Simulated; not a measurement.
**Ni on a W site in WS2**

Level of theory: DFT PBE+D3(BJ), scalar-relativistic, plane waves, PAW. Settings: 420 eV cutoff, 2×2×2 k-mesh, Gaussian smearing of 0.01 eV, collinear spin.

Host crystal, relaxed:

```
W S
1.0
     3.15409    0.00000    0.00000
    -1.57704    2.73152    0.00000
     0.00000    0.00000   12.14483
W S
2 4
Direct
  0.33333 0.66667 0.75000
  0.66667 0.33333 0.25000
  0.33333 0.66667 0.12034
  0.66667 0.33333 0.62034
  0.33333 0.66667 0.37966
  0.66667 0.33333 0.87966
```

Supercell of 42 atoms, rows in host cell vectors: 2 -1 0; -3 -2 0; 0 0 -1. Atoms relax at the host's cell, keeping the symmetry that the supercell leaves at the site. The cell is small, so energies carry finite-size errors of tenths of an eV. The host's Kohn–Sham gap is 0.88 eV. Atoms are taken from and returned to the elements' standard states. Charged cells are corrected for image charges with the computed static dielectric tensor (mean 11.7) and aligned with the host's potential at far atoms (alignment terms reach 0.34 eV). No band-filling term is added, and the Fermi level counts from the host's valence band top.

Spin-orbit coupling is left out, which matters for the bands and energies of heavy elements.

Defect: Ni on a W site at (0.333, 0.667, 0.750) of the host cell.

Q: What is the formation energy of the neutral defect?

A: 4.64 eV.

Q: Does the neutral defect carry a moment, and how do its surroundings relax?

A: It changes the cell's moment by 4.00 μB. The nearest neighbours before are 6 S at 2.41 Å; after relaxation the atoms near the site are 6 S at 2.39 Å; the largest move is 0.04 Å.

Q: Charges +1, 0, -1 were computed. Which is stable where in the gap?

A: Among the charges computed the stable one is 0 at the valence band top, changing to -1 at 0.37 eV. In charge +1 the extra carrier would gain by moving to a band edge of the host, so it isn't bound in the gap. In charge -1 the cell has partly filled bands: a level of the defect may be part filled, the carrier may sit in the host's bands, or levels may cross between the k points, so transitions that involve it are doubtful. Levels between neighbouring charges: (+1/0) -0.24 eV, (0/-1) 0.37 eV.

Wall time of the runs with 42 atoms in the input, where recorded: PBE+D3(BJ) single point, 20 s; PBE+D3(BJ) relaxation (3 runs), 3 to 3.6 min each. They ran on 4 threads of Arm Neoverse V1. Launch command: `dft run input.yaml --threads 4 --pin off --max-ram 6144MiB --backend cpu --events-out ev --progress --plain --runs-dir out`. Each time covers all that its run computed. The machines were shared with other jobs. The program was a development build.
